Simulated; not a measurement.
A (110) slab of ScRu (Pm-3m (No. 221)), 5 planes, outer planes ScRu (top) and ScRu (bottom), with 10 atoms (Sc5Ru5) in a surface cell of A = 14.578 Å², as cut from the bulk:

```
CELL_PARAMETERS angstrom
3.21068 0.00000 0.00000
0.00000 4.54059 0.00000
0.00000 0.00000 24.08118
ATOMIC_POSITIONS crystal
Sc 0.50000 0.00000 0.31145
Ru 0.00000 0.50000 0.31145
Sc 0.50000 0.50000 0.40572
Ru 0.00000 0.00000 0.40572
Sc 0.50000 0.00000 0.50000
Ru 0.00000 0.50000 0.50000
Sc 0.50000 0.50000 0.59428
Ru 0.00000 0.00000 0.59428
Sc 0.50000 0.00000 0.68855
Ru 0.00000 0.50000 0.68855
```

All numbers below come from DFT PBE, scalar-relativistic, plane waves, PAW. Cutoff 420 eV; k points 11×8×1 on the computed 10-atom cell (Γ-centred); Gaussian smearing, width 0.10 eV; no spin polarisation. The cell repeats along c with a dipole correction in the vacuum.

Against the same 10 atoms in the bulk, the slab as cut lies 3.311 eV higher and the relaxed slab 3.274 eV higher.

Q: Work out the surface energy before and after relaxation.

A: The slab has two faces, so γ = (E_slab − N·E_bulk)/(2A), the mean of both. As cut: 3.311/(2 × 14.578) = 0.1136 eV/Å², and 1 eV/Å² = 16.02 J/m², so γ = 1.82 J/m². Relaxed: 3.274/(2 × 14.578) = 0.1123 eV/Å² = 1.80 J/m². Relaxation recovers 1.1 % of the cost of cutting.

Q: What is the ideal work of this cut, per area?

A: Griffith's ideal work is 2γ: 3.64 J/m² if the new faces stay rigid, 3.60 J/m² if they relax. One thickness was run, 5 planes, so γ can still shift with it.

Wall-clock times, where recorded: PBE cell relaxation (2 atoms), 4.8 s on 4 threads of Arm Neoverse V1; PBE single point (2 runs, 2 to 10 atoms), 12 s to 2 min each on one thread (processor not recorded); PBE relaxation (10 atoms), 8.9 min on one thread (processor not recorded). Each time covers all that its run computed. Some hosts were shared with other jobs. The program was a development build.
